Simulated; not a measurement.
Crystal: SrAs2Ru2.

```
Ru Sr As
1.0
    -2.08740    2.08740    5.70048
     2.08740   -2.08740    5.70048
     2.08740    2.08740   -5.70048
Ru Sr As
2 1 2
Direct
  0.75000 0.25000 0.50000
  0.25000 0.75000 0.50000
  0.00000 0.00000 0.00000
  0.35678 0.35678 0.00000
  0.64322 0.64322 0.00000
```

The cell is a database's computed one.

Base run:

- Program: an electronic-structure code
- Functional: r2SCAN
- Potentials or basis: built-in PAW
- Cutoff: 500 eV (not typed: the program's choice for these potentials)
- k mesh: 9 × 9 × 9
- Occupations: fermi-dirac, width 0.05 eV
- Spin: no spin polarisation

Its results: band gap on the k mesh none (metal or under the smearing width); pressure -0.3 GPa; largest force 0.045 eV/Å.

Question: The run is repeated on the same cell with these changes: functional from r2SCAN to BLYP; cutoff from 500 eV (not typed: the program's choice for these potentials) to 420 eV (not typed: the program's choice for these potentials). What comes out?

Answer: Band gap on the k mesh none (metal or under the smearing width); pressure 8.5 GPa; largest force 0.718 eV/Å.

Caveats: the PAW data sets come from PBE, with cores solved anew for the run's functional, which leaves a small shift of forces and pressure.

Wall times with 5 atoms in the input: BLYP band structure, 9 s; r2SCAN band structure, 19 s. They ran on 2 threads of Intel Xeon 6975P-C (Granite Rapids). The times give a sense of scale, and aren't a controlled comparison. The hosts were shared with other jobs. The program was a development build.
